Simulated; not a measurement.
A plane-wave DFT run (scalar-relativistic PAW potentials unless the input names others): input and command.

```yaml
crystal:
  lattice:
    - [2.5575954041, 0.0, 0.0]
    - [-1.2787977021, 2.2149425926, 0.0]
    - [0.0, 0.0, 8.1556704903]
  atoms:
    - { symbol: Cu, position: [0.0, 0.0, 0.0] }
    - { symbol: Cu, position: [0.3333333333, 0.6666666667, 0.25] }
    - { symbol: Cu, position: [0.0, 0.0, 0.5] }
    - { symbol: Cu, position: [0.6666666667, 0.3333333333, 0.75] }
basis:
  ecutwfc: "80 eV"
kpoints:
  mp_grid: { grid: [24, 24, 6] }
hamiltonian:
  xc: pbesol
scf:
  occupations: { method: gaussian, width: 0.1 }
  max_iter: 80
output:
  forces: true
  eigenvalues: true
  stress: true
```

```bash
dft run input.yaml --threads 1 --pin off --max-ram 2560MiB --backend cpu --events-out ev --progress --plain --runs-dir out
```

Abridged log:
```
Basis set: ecut = 80 eV, 65 PW (Γ), exchange–correlation on 16×16×48 points (8 copies of the dense FFT grid, shifted against one another)
Bands: 46, of which v1, the nominal top of the filled ones, is band 38 counted from 1 (37 counted from 0)
Symmetry: 24 space group operations
k-points: 244 of 3456
SCF iter   1: F=—  HF=-24726.245372 eV  |F-HF|=—  |Δ(HF+E_count)|=         —  Δρ=3.44e0  dr2=2.88e3  ethr=1.77e-3  ⟨swp⟩=1.0  Hψ=18303  notcnv=0
SCF iter   2: F=—  HF=-22129.802314 eV  |F-HF|=—  |Δ(HF+E_count)|=    2.60e3  Δρ=4.04e-1  dr2=5.32e1  ethr=1.77e-3  ⟨swp⟩=4.5  Hψ=42390  notcnv=0  defer=655
SCF iter   3: F=—  HF=-22106.058499 eV  |F-HF|=—  |Δ(HF+E_count)|=    2.37e1  Δρ=4.42e-2  dr2=8.09e-1  ethr=1.77e-3  ⟨swp⟩=3.3  Hψ=23924  notcnv=0  defer=697
SCF iter   4: F=—  HF=-22105.727873 eV  |F-HF|=—  |Δ(HF+E_count)|=   3.31e-1  Δρ=1.10e-2  dr2=6.59e-2  ethr=1.06e-3  ⟨swp⟩=2.1  Hψ=14290  notcnv=0  defer=683
SCF iter   5: F=—  HF=-22105.698970 eV  |F-HF|=—  |Δ(HF+E_count)|=   2.89e-2  Δρ=1.70e-3  dr2=2.65e-3  ethr=8.67e-5  ⟨swp⟩=1.8  Hψ=13996  notcnv=0  defer=676
SCF iter   6: F=—  HF=-22105.698080 eV  |F-HF|=—  |Δ(HF+E_count)|=   8.90e-4  Δρ=2.97e-4  dr2=1.17e-4  ethr=3.48e-6  ⟨swp⟩=1.8  Hψ=11899  notcnv=0  defer=676
SCF iter   7: F=—  HF=-22105.698035 eV  |F-HF|=—  |Δ(HF+E_count)|=   4.52e-5  Δρ=4.24e-5  dr2=1.63e-6  ethr=1.54e-7  ⟨swp⟩=1.9  Hψ=11645  notcnv=0  defer=676
SCF iter   8: F=—  HF=-22105.683735 eV  |F-HF|=—  |Δ(HF+E_count)|=   1.43e-2  Δρ=1.40e-5  dr2=5.13e-8  ethr=1.32e-10  ⟨swp⟩=9.8  Hψ=46746  notcnv=0
SCF iter   9: F=-22105.683735 eV  HF=-22105.683735 eV  |F-HF|=3.20e-10  |Δ(HF+E_count)|=   1.55e-8  Δρ=1.77e-6  dr2=7.63e-10  ethr=6.75e-11  ⟨swp⟩=1.8  Hψ=25529  notcnv=0
SCF 1 converged in 9 iterations: F = -22105.683735 eV  dr2 = 7.63e-10
SCF converged after 9 iterations
Free energy (F): -22105.683735 eV
Harris-Foulkes:  -22105.683735 eV  (|F-HF|=3.20e-10)
Internal energy: -22105.672631 eV  (E = F + TS)
E sigma→0 (E₀):  -22105.678183 eV
Entropy (-TS):   -0.011104 eV (-2.776 meV/atom)
Fermi energy:    25.648091 eV
--- Forces (eV/Å), atoms counted from 1 ---
  atom   1  Cu     0.00000000     0.00000000     0.00000000
  atom   2  Cu     0.00000000     0.00000000     0.00000000
  atom   3  Cu     0.00000000     0.00000000     0.00000000
  atom   4  Cu     0.00000000     0.00000000     0.00000000
--- Stress (GPa, compression-positive) ---
    -1834.092166       0.000000       0.000000
        0.000000   -1834.092166       0.000000
        0.000000       0.000000   -1740.121971
  P = ⅓ Tr σ = -1802.7688 GPa (-18027.688 kbar)
```

Q: Find the fault.

A: The fault is a cutoff far too low (basis.ecutwfc: 420 → "80 eV", the first being the value of the sound run). Setting it back cures it. The log, from which this was withheld above, says: «Warning: basis.ecutwfc = 80 eV is below the records' recommended 420 eV, and the density's cutoff is lower with it unless basis.ecutrho_ratio is high enough to keep the records' density cutoff: compare with a run at a higher cutoff» The run converged all the same, with an energy at zero smearing 1062.3 eV/atom above the reference's, pressure -1802.77 GPa, largest force 0.000 eV/Å, no gap on the mesh, so convergence alone doesn't show that an input is right. A reference run on usual settings, whose relaxation ended at this geometry, converged, and the end of its own relaxation has pressure -3.13 GPa, largest force 0.000 eV/Å, no gap on the mesh (its cell was held, or driven to that pressure on purpose).

Time: 6.8 s on 1 thread of Intel(R) Xeon(R) Processor @ 2.70GHz, with other jobs on the host, peak memory 0.38 GiB.